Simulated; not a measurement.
## What is wrong with this input? (AlNi$_{3}$)

Someone meant to compute AlNi$_{3}$ with PBE, plane waves and PAW and wrote this input.

```yaml
crystal:
  lattice:
    - [0.0, 2.8018887551, 2.8018887551]
    - [2.8018887551, 0.0, 2.8018887551]
    - [2.8018887551, 2.8018887551, 0.0]
  atoms:
    - { symbol: Al, position: [0.5, 0.5, 0.5] }
    - { symbol: Ni, position: [0.25, 0.25, 0.25] }
    - { symbol: Ni, position: [0.0, 0.0, 0.0] }
    - { symbol: Ni, position: [0.75, 0.75, 0.75] }
basis:
  ecutwfc: 420
kpoints:
  mp_grid: { grid: [14, 14, 14] }
hamiltonian:
  xc: pbe
scf:
  occupations: { method: gaussian, width: 0.1 }
  max_iter: 1
output:
  forces: true
  stress: true
  eigenvalues: true
```

Command:

```bash
dft run input.yaml --threads 1 --pin off --max-ram 2560MiB --backend cpu --events-out ev --progress --plain --runs-dir out
```

The program printed (HF is the Harris–Foulkes energy, dr2 the density residual in eV):

```text
Pseudopotential: Al, paw, valence charge 3, recommended cutoff 420 eV (normal)
Pseudopotential: Ni, paw, valence charge 18, recommended cutoff 420 eV (normal)
Crystal: 4 atoms, lattice volume = 43.993 Å³
Basis set: ecut = 420 eV, 869 PW (Γ), exchange–correlation on 54×54×54 points (8 copies of the dense FFT grid, shifted against one another)
Bands: 35, of which v1, the nominal top of the filled ones, is band 29 counted from 1 (28 counted from 0)
Symmetry: 48 space group operations
Space group: Fm-3m (ITA 225), of the structure as read, at distance tolerance 3.5e-5 Å
k-points: 104 of 2744
Initial density: superposition of atomic densities, corrected by the library's trained network
SCF iter   1: HF=-18058.136898 eV  Δρ=1.77e-2  dr2=1.14e-1
Error: did not converge after 1 iterations: dr2 = 1.14e-1 (threshold 1.00e-7), under the density mixer `msr1`, which `scf.mixing.algorithm: auto` chose by the deck's other keys (type `scf.mixing.algorithm: msr1` to keep it); raise `scf.max_iter`, which need not help a stalled SCF …
```

Task: Name the fault and the cure.

Result: The fault is too few SCF iterations allowed. The limit came before the density residual met its threshold. The cure is a higher or no limit.

Mended input, as a difference:

```diff
 scf:
-  max_iter: 1
```

With the mended input the run converges and gives a pressure of 7.11 GPa, no gap.

The mended run took 9.9 s on 1 thread of Intel(R) Xeon(R) Processor @ 2.70GHz (shared host), peak memory 0.43 GiB.